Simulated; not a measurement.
## Cu3SbS4: relaxation of the atoms with PBE

Cu3SbS4:

```
Sb Cu S
1.0
    -2.69555    2.69555    5.38165
     2.69555   -2.69555    5.38165
     2.69555    2.69555   -5.38165
Sb Cu S
1 3 4
Direct
  0.00000 0.00000 0.00000
  0.50000 0.50000 0.00000
  0.75000 0.25000 0.50000
  0.25000 0.75000 0.50000
  0.87469 0.38315 0.00000
  0.12531 0.12531 0.50846
  0.38315 0.87469 0.00000
  0.61685 0.61685 0.49154
```

* Program: an electronic-structure code
* Task: relaxation of the atoms
* Functional: PBE
* Potentials or basis: built-in PAW
* Cutoff: 420 eV (not typed: the program's choice for these potentials)
* k mesh: 5 × 5 × 5
* Occupations: fermi-dirac, width 0.05 eV
* Spin: no spin polarisation

```json
{
  "Energy gained by relaxing": "18.2 meV/atom",
  "Ionic steps": "5",
  "Pressure after relaxing": "1.7 GPa",
  "Largest force after relaxing": "0.003 eV/Å",
  "Band gap on the k mesh": "none (metal or under the smearing width)"
}
```

Forces in eV/Å, atoms in the order of the input:
```
Sb   0.000  0.000  0.000
Cu   0.000  0.000  0.000
Cu   0.000  0.000  0.000
Cu   0.000  0.000  0.000
S    0.000  0.000 -0.003
S    0.000  0.000  0.003
S    0.000  0.000 -0.003
S    0.000  0.000  0.003
```

Step by step:
```tsv
step	energy change (eV)	largest force (eV/Å)
1	0.0000	0.8172
2	-0.1111	0.3438
3	-0.1432	0.0861
4	-0.1453	0.0376
5	-0.1456	0.0031
```

Final structure:
```
CELL_PARAMETERS angstrom
-2.69555 2.69555 5.38165
2.69555 -2.69555 5.38165
2.69555 2.69555 -5.38165
ATOMIC_POSITIONS crystal
Sb 0.00000 0.00000 0.00000
Cu 0.50000 0.50000 0.00000
Cu 0.75000 0.25000 0.50000
Cu 0.25000 0.75000 0.50000
S 0.86726 0.39915 0.00000
S 0.13274 0.13274 0.53189
S 0.39915 0.86726 0.00000
S 0.60085 0.60085 0.46811
```

Levels at points of the mesh, in eV from the Fermi level:
| k point | band 46 | band 47 | band 48 | band 49 | band 50 | band 51 |
| --- | --- | --- | --- | --- | --- | --- |
| (0.00, 0.00, 0.00) | -0.37 | 0.19 | 0.19 | 0.20 | 1.42 | 2.68 |

Wall time 20 s on 4 threads of Arm Neoverse V2 (shared host), peak memory 0.59 GiB.

Caveat: the run has no spin polarisation; the thresholds are loose for stress. The run has no spin-orbit coupling, so splittings on Sb are missing.
